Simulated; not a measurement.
Input and command of a calculation (plane waves; scalar-relativistic PAW potentials unless the input names others):

```yaml
crystal:
  lattice:
    - [3.6237027868, 0.0, 0.0]
    - [-1.8118513934, 3.1382186692, 0.0]
    - [0.0, 0.0, 28.7621154285]
  atoms:
    - { symbol: Cl, position: [0.6666666667, 0.3333333333, 0.2955276368] }
    - { symbol: Mg, position: [0.0, 0.0, 0.3433946608] }
    - { symbol: Cl, position: [0.3333333333, 0.6666666667, 0.3912616848] }
    - { symbol: Cl, position: [0.6666666667, 0.3333333333, 0.499598449] }
    - { symbol: Mg, position: [0.0, 0.0, 0.5474908667] }
    - { symbol: Cl, position: [0.3333333333, 0.6666666667, 0.5955282723] }
    - { symbol: C, position: [0.3333333333, 0.6666666667, 0.7263572444] }
    - { symbol: O, position: [0.3333333333, 0.6666666667, 0.7658415524] }
basis:
  ecutwfc: 420
kpoints:
  mp_grid: { grid: [1, 1, 1] }
hamiltonian:
  xc: pbe
  dispersion: d3bj
scf:
  occupations: { method: gaussian, width: 0.05 }
  max_iter: 100
output:
  forces: true
  eigenvalues: true
efield:
  axis: 3
  dipole_correction: true
  ramp_width: 0.04
```

```bash
dft run input.yaml --threads 1 --pin off --max-ram 3072MiB --backend cpu --events-out ev --progress --plain --runs-dir out
```

Abridged log:
```
Basis set: ecut = 420 eV, 6313 PW (Γ), exchange–correlation on 50×50×400 points (8 copies of the dense FFT grid, shifted against one another)
Bands: 37, of which v1, the nominal top of the filled ones, is band 29 counted from 1 (28 counted from 0)
Symmetry: 6 space group operations
k-points: 1
SCF iter   1: F=—  HF=-8981.577370 eV  |F-HF|=—  |Δ(HF+E_count)|=         —  Δρ=2.52e-2  dr2=2.28e0  ethr=1.77e-3  p=-0.066 e·Å  D=-3.65e-2 V/Å  ΔV_dip=1.05 eV  dr2_dipole=3.95e-3  V_vac-E_F(+/−)=6.14/5.09 eV  ⟨swp⟩=7.0  Hψ=168  notcnv=0
efield: sawtooth ramp at fractional position 0.0107 (placed from the atoms, in the widest stretch of the axis that holds none; the zero of the levels goes with the place), width 0.0400; the density the first Hamiltonian is built on has a dipole p = -0.066 e·Å; the dipole correction subtracts the counter field D = -3.65e-2 V/Å, which shifts the + side's vacuum level by +1.05 eV against the − side's; the planar-averaged density in the ramp window peaks in size at 1.8e-5 e/Å³
SCF iter   2: F=—  HF=-8981.112513 eV  |F-HF|=—  |Δ(HF+E_count)|=   4.65e-1  Δρ=1.16e-2  dr2=3.78e-1  ethr=1.77e-3  p=-0.028 e·Å  D=-1.57e-2 V/Å  ΔV_dip=0.45 eV  dr2_dipole=6.42e-3  V_vac-E_F(+/−)=5.50/5.05 eV  ⟨swp⟩=3.0  Hψ=67  notcnv=0  defer=4
SCF iter   3: F=—  HF=-8981.193006 eV  |F-HF|=—  |Δ(HF+E_count)|=   8.05e-2  Δρ=8.82e-3  dr2=2.57e-1  ethr=6.52e-4  p=0.039 e·Å  D=2.16e-2 V/Å  ΔV_dip=-0.62 eV  dr2_dipole=3.04e-3  V_vac-E_F(+/−)=4.42/5.04 eV  ⟨swp⟩=2.0  Hψ=71  notcnv=0  defer=3
SCF iter   4: F=—  HF=-8981.158771 eV  |F-HF|=—  |Δ(HF+E_count)|=   3.42e-2  Δρ=2.67e-3  dr2=2.15e-2  ethr=4.44e-4  p=0.026 e·Å  D=1.43e-2 V/Å  ΔV_dip=-0.41 eV  dr2_dipole=4.34e-4  V_vac-E_F(+/−)=4.65/5.07 eV  ⟨swp⟩=2.0  Hψ=70  notcnv=0  defer=4
SCF iter   5: F=—  HF=-8981.159377 eV  |F-HF|=—  |Δ(HF+E_count)|=   6.07e-4  Δρ=4.98e-4  dr2=9.49e-4  ethr=3.70e-5  p=0.038 e·Å  D=2.12e-2 V/Å  ΔV_dip=-0.61 eV  dr2_dipole=6.97e-6  V_vac-E_F(+/−)=4.51/5.12 eV  ⟨swp⟩=2.0  Hψ=53  notcnv=0  defer=4
SCF iter   6: F=—  HF=-8981.159418 eV  |F-HF|=—  |Δ(HF+E_count)|=   4.02e-5  Δρ=1.01e-4  dr2=4.14e-5  ethr=1.64e-6  p=0.041 e·Å  D=2.26e-2 V/Å  ΔV_dip=-0.65 eV  dr2_dipole=1.90e-7  V_vac-E_F(+/−)=4.49/5.14 eV  ⟨swp⟩=2.0  Hψ=42  notcnv=0  defer=4
SCF iter   7: F=—  HF=-8981.158954 eV  |F-HF|=—  |Δ(HF+E_count)|=   4.64e-4  Δρ=2.28e-5  dr2=1.54e-6  ethr=7.13e-8  p=0.041 e·Å  D=2.28e-2 V/Å  ΔV_dip=-0.66 eV  dr2_dipole=4.82e-8  V_vac-E_F(+/−)=4.49/5.15 eV  ⟨swp⟩=2.0  Hψ=53  notcnv=0  defer=4
SCF iter   8: F=—  HF=-8981.158955 eV  |F-HF|=—  |Δ(HF+E_count)|=   6.80e-7  Δρ=5.66e-6  dr2=2.16e-7  ethr=2.65e-9  p=0.042 e·Å  D=2.30e-2 V/Å  ΔV_dip=-0.66 eV  dr2_dipole=2.31e-8  V_vac-E_F(+/−)=4.49/5.15 eV  ⟨swp⟩=2.0  Hψ=54  notcnv=0  defer=4
SCF iter   9: F=-8981.158955 eV  HF=-8981.158955 eV  |F-HF|=5.61e-9  |Δ(HF+E_count)|=   1.67e-8  Δρ=1.91e-6  dr2=1.42e-8  ethr=1.72e-10  p=0.041 e·Å  D=2.29e-2 V/Å  ΔV_dip=-0.66 eV  dr2_dipole=1.29e-9  V_vac-E_F(+/−)=4.49/5.15 eV  ⟨swp⟩=15.0  Hψ=190  notcnv=0
SCF 1 converged in 9 iterations: F = -8981.158955 eV  dr2 = 1.42e-8
SCF converged after 9 iterations
Free energy (F): -8981.158955 eV
Harris-Foulkes:  -8981.158955 eV  (|F-HF|=5.61e-9)
Internal energy: -8981.158955 eV  (E = F + TS)
E sigma→0 (E₀):  -8981.158955 eV
Fermi energy:    0.089233 eV
Dipole field:    D = 0.022977 V/Å  (p = 0.041532 e·Å, saw-weighted, corrected)
Work function:   Φ+ = 4.4937 eV   Φ− = 5.1545 eV
Levels:          The Fermi level and band energies are counted from a zero that moves with the ramp; work functions are not
  E_disp       = -1.311868  (pairwise vdW)
--- Forces (eV/Å), atoms counted from 1 ---
  atom   1  Cl     0.00000000     0.00000000    -0.10468303
  atom   2  Mg     0.00000000     0.00000000    -0.02647796
  atom   3  Cl     0.00000000     0.00000000    -0.08234682
  atom   4  Cl     0.00000000     0.00000000     0.08463369
  atom   5  Mg     0.00000000     0.00000000     0.03409296
  atom   6  Cl     0.00000000     0.00000000     0.05733142
  atom   7  C      0.00000000     0.00000000     2.44569415
  atom   8  O      0.00000000     0.00000000    -2.40834125
```

**Question.** Find the fault.

**Answer.** The fault is one k-point for a small cell (kpoints.mp_grid.grid: [9, 9, 1] → [1, 1, 1], the first being the value of the sound run). Setting it back cures it. The run converged all the same, with an energy at zero smearing 1.7 eV/atom above the reference's, largest force 2.446 eV/Å, gap on the mesh 5.57 eV, so convergence alone doesn't show that an input is right. A reference run on usual settings, whose relaxation ended at this geometry, converged, and the end of its own relaxation has largest force 0.035 eV/Å, gap on the mesh 4.54 eV.

Cost: 4 timed runs behind this (inputs of 3 to 8 atoms) took 1.8 s to 3.4 min of wall time each, on one thread of Arm Neoverse V1 (where recorded). Of these: PBE+D3(BJ) cell relaxation (3 atoms), 12 s; PBE+D3(BJ) relaxation (2 runs, 6 to 8 atoms), 14 s to 3.4 min each. The times give a sense of scale, and aren't a controlled comparison. Some hosts were shared with other jobs. The program was a development build.
